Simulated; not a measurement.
CdSe$_{2}$ (Pa-3) at 3 levels of theory

One geometry, relaxed with PBE; plane waves with PAW potentials, scalar-relativistic. No spin polarisation. Gaps are the least over mesh and band path; pressure is positive in compression.

Space group Pa-3 (No. 205). a = 6.742 Å, b = 6.742 Å, c = 6.742 Å, α = 90.00°, β = 90.00°, γ = 90.00°
```csv
atom,site,symmetry,x,y,z
Cd,4a,.-3.,0.5000,0.5000,0.0000
Se,8c,.3.,0.1026,0.8974,0.3974
```

```json
{"level": "PBE", "cutoff (eV)": "420", "k mesh": "4×4×4", "gap (eV)": "0.59", "pressure (GPa)": "0.0"}
```

Task: What comes out on the same cell with r2SCAN, LDA?

Result:
```
 level  cutoff (eV)  k mesh  gap (eV)  pressure (GPa)
r2SCAN          500   4×4×4      1.00            -1.7
   LDA          420   4×4×4      0.41            -5.0
```

It was relaxed from a Materials Project cell.

Timing: 4 of the runs behind this (inputs of 12 atoms) took 3.7 to 6.7 min of wall time each, on one thread of Intel Xeon at 2.5 GHz (Skylake/Cascade Lake). The hosts were shared with other jobs. The program was a development build.
